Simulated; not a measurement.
# CuI: the effect of functional

CuI:

```
I Cu
1.0
     4.31000    0.00000    0.00000
    -2.15500    3.73257    0.00000
     0.00000    0.00000    7.09000
I Cu
2 2
Direct
  0.66667 0.33333 0.88500
  0.33333 0.66667 0.38500
  0.66667 0.33333 0.50000
  0.33333 0.66667 0.00000
```

Measurements of this composition are mostly on another form, of space group No. 216.

Alike in all runs:

```yaml
Program: an electronic-structure code
Task: band structure
Potentials_or_basis: built-in PAW
Cutoff: "420 eV (not typed: the program's choice for these potentials)"
k_mesh: 7 × 7 × 4
Occupations: fermi-dirac, width 0.05 eV
Spin: no spin polarisation
```

```csv
functional,gap on the mesh (eV),pressure (GPa),largest force (eV/Å)
LDA,0.92,-5.0,0.11
PBE,?,?,?
PBEsol,0.99,-3.2,0.13
```

What does the run with functional PBE give?

gap on the mesh 1.10 eV; pressure -0.4 GPa; largest force 0.15 eV/Å.

Caveats: spin-orbit coupling is left out, which moves the levels of the heavy elements; the PAW data sets come from PBE, with cores solved anew for the run's functional, which leaves a small shift of forces and pressure (some runs).

Wall time of the runs with 4 atoms in the input: PBE band structure, 25 s on 2 threads of Intel Xeon at 2.7 GHz; PBEsol band structure, 26 s on 2 threads of Intel Xeon at 2.7 GHz; LDA band structure, 57 s on one thread of Intel Xeon at 2.3 GHz. This isn't a like-for-like benchmark. The hosts were shared with other jobs. The program was a development build.
